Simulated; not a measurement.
# Calculation log, SnP (I4mm) (elastic constants by finite strains)

Level of theory: LDA, PAW on the program's default frozen-core files (fitted under PBE), scalar-relativistic.

Cell and atoms were relaxed beforehand by PAW with this functional.

Launched as:

```sh
dft run input.yaml --threads 1 --pin off --max-ram 2560MiB --backend cpu --events-out ev --progress --plain --runs-dir out
```

Input file:

```yaml
crystal:
  lattice:
    - [-1.89888907346, 1.89888907346, 2.94465751381]
    - [1.89888907346, -1.89888907346, 2.94465751381]
    - [1.89888907346, 1.89888907346, -2.94465751381]
  atoms:
    - { symbol: Sn, position: [-0.006128587556, -0.006128587556, 0.0] }
    - { symbol: P, position: [0.434128587556, 0.434128587556, 0.0] }
kpoints:
  mp_grid: { grid: [16, 16, 16] }
scf:
  occupations: { method: fermi_dirac, width: 0.1 }
hamiltonian:
  xc: lda
  pseudopotentials: { kind: paw }
elastic:
  mode: relaxed_ion
  stencil: two_point
  amplitude: 0.003
```

Output (shortened where marked):

```
Warning: RAYON_NUM_THREADS=1 ignored (pool sized by the plan → 1); use --threads N
Engine: dft, aarch64-unknown-linux-gnu
Pseudopotentials: kind: paw
Pseudopotential: Sn, paw, valence charge 14, recommended cutoff 420 eV (normal), Sn.paw
Pseudopotential: P, paw, valence charge 5, recommended cutoff 420 eV (normal), P.paw
Functional definition: SPW92
  exchange = slater_x
  correlation = pw_c
Crystal: 2 atoms, lattice volume = 42.471 Å³
Basis set: ecut = 420 eV, 821 PW (Γ)
Bands: 14, of which v1, the nominal top of the filled ones, is band 10 counted from 1 (9 counted from 0)
Symmetry: 8 space group operations
Space group: I4mm (ITA 107), of the structure as read, at distance tolerance 3.5e-5 Å
k-points: 349 of 4096 (time reversal used)
Non-local potential: Sn, projectors of the file, l = 0: 2, l = 1: 2, l = 2: 2, l = 3: 2
Non-local potential: P, projectors of the file, l = 0: 2, l = 1: 2, l = 2: 2
PAW form: soft (Blöchl's): semilocal exchange-correlation on the pseudo side does not see the compensation charge
[... 191 lines left out ...]
  the stresses are not corrected for the forces that the relaxations left standing (`elastic.f_tol`)
  strain η (Voigt 11):  stress-route row diagonal C_11 = 169.93 GPa, energy-path curvature d²(F+E_count+ΔE)/dδ²/Ω₀ = 169.93 GPa
         δ    σ_11 (GPa)             F (eV)   n_scf  n_hpsi   n_pw
    -3.000e-3      -0.5100       -6605.6147195       2   96224    842   relax 2 steps, max|allowed force component| 2.20e-5 eV/Å
     3.000e-3       0.5096       -6605.6147137       2   95399    846   relax 3 steps, max|allowed force component| 2.78e-7 eV/Å
  strain η (Voigt 33):  stress-route row diagonal C_33 = 76.02 GPa, energy-path curvature d²(F+E_count+ΔE)/dδ²/Ω₀ = 76.09 GPa
         δ    σ_33 (GPa)             F (eV)   n_scf  n_hpsi   n_pw
    -3.000e-3      -0.2282       -6605.6148268       2   53191    843   relax 3 steps, max|allowed force component| 3.61e-6 eV/Å
     3.000e-3       0.2279       -6605.6148301       2   53477    846   relax 3 steps, max|allowed force component| 1.51e-5 eV/Å
  strain η (Voigt 23):  stress-route row diagonal C_44 = 26.97 GPa, energy-path curvature d²(F+E_count+ΔE)/dδ²/Ω₀ = 26.98 GPa
         δ    σ_23 (GPa)             F (eV)   n_scf  n_hpsi   n_pw
    -3.000e-3      -0.0809       -6605.6148871       2  168703    846   relax 3 steps, max|allowed force component| 6.37e-8 eV/Å
     3.000e-3       0.0809       -6605.6148871       2  168523    846   relax 2 steps, max|allowed force component| 3.87e-6 eV/Å
  strain η (Voigt 12):  stress-route row diagonal C_66 = 83.46 GPa, energy-path curvature d²(F+E_count+ΔE)/dδ²/Ω₀ = 83.48 GPa
         δ    σ_12 (GPa)             F (eV)   n_scf  n_hpsi   n_pw
    -3.000e-3      -0.2504       -6605.6148187       2   95137    843   relax 2 steps, max|allowed force component| 9.21e-8 eV/Å
     3.000e-3       0.2504       -6605.6148187       2   95112    843   relax 2 steps, max|allowed force component| 6.11e-7 eV/Å
```

Self-consistency was reached.

Strained cells:

Elastic constants of a crystal by Kohn-Sham DFT: slopes of the stress over finite engineering strains of the given cell, Voigt indices, Cartesian axes as in the input; stress of each strained cell less that at rest, tension positive.

```
strain component  strain  stress xx (GPa)  stress yy (GPa)  stress zz (GPa)  stress yz (GPa)  stress xz (GPa)  stress xy (GPa)  relaxation steps
              xx  -0.003          -0.5154           -0.213          -0.1051                0                0                0                 2
              xx   0.003           0.5042           0.2071           0.1067                0                0                0                 3
              zz  -0.003          -0.1091          -0.1091           -0.225                0                0                0                 3
              zz   0.003           0.1029           0.1029           0.2311                0                0                0                 3
              yz  -0.003          -0.0008                0                0          -0.0809                0                0                 3
              yz   0.003          -0.0008                0                0           0.0809                0                0                 2
              xy  -0.003          -0.0021          -0.0021          -0.0008                0                0          -0.2504                 2
              xy   0.003          -0.0021          -0.0021          -0.0008                0                0           0.2504                 2
```

### Elastic constants

| Property | Result |
| --- | --- |
| Pressure at rest | -0.003 GPa |
| Least elastic eigenvalue | 26.97 GPa |
| Elastically stable | yes |

| index | elastic (GPa) |
| --- | --- |
| 11 | 169.9 |
| 12 | 70.01 |
| 13 | 35.32 |
| 33 | 76.02 |
| 44 | 26.97 |
| 66 | 83.46 |

### Elastic moduli

Hill averages of a grain aggregate, Debye temperature from the mean sound speed over directions.

* Bulk modulus: 70.13 GPa
* Shear modulus: 41.34 GPa
* Young modulus: 103.7 GPa
* Poisson ratio: 0.2537
* Bulk over shear modulus: 1.696
* Elastic anisotropy index: 1.451
* Least young modulus: 65.14 GPa
* Largest young modulus: 184.9 GPa
* Longitudinal sound speed: 4626 m/s
* Transverse sound speed: 2658 m/s
* Elastic debye temperature: 304.8 K
* Linear compressibility (x, y, z): 2.585, 2.585, 10.75 1/TPa

Caveats: frozen-core PAW files fitted under PBE, their cores solved anew for the functional of the run; responses of metals move with mesh and smearing; the softest shear constant rests on one k mesh, and a soft shear can herald a distortion on cooling; elastic stability says nothing of phonons or of other phases.

Time and hardware: 18 min on 1 thread of Arm Neoverse V1, on a shared host, peak memory 1 GiB.
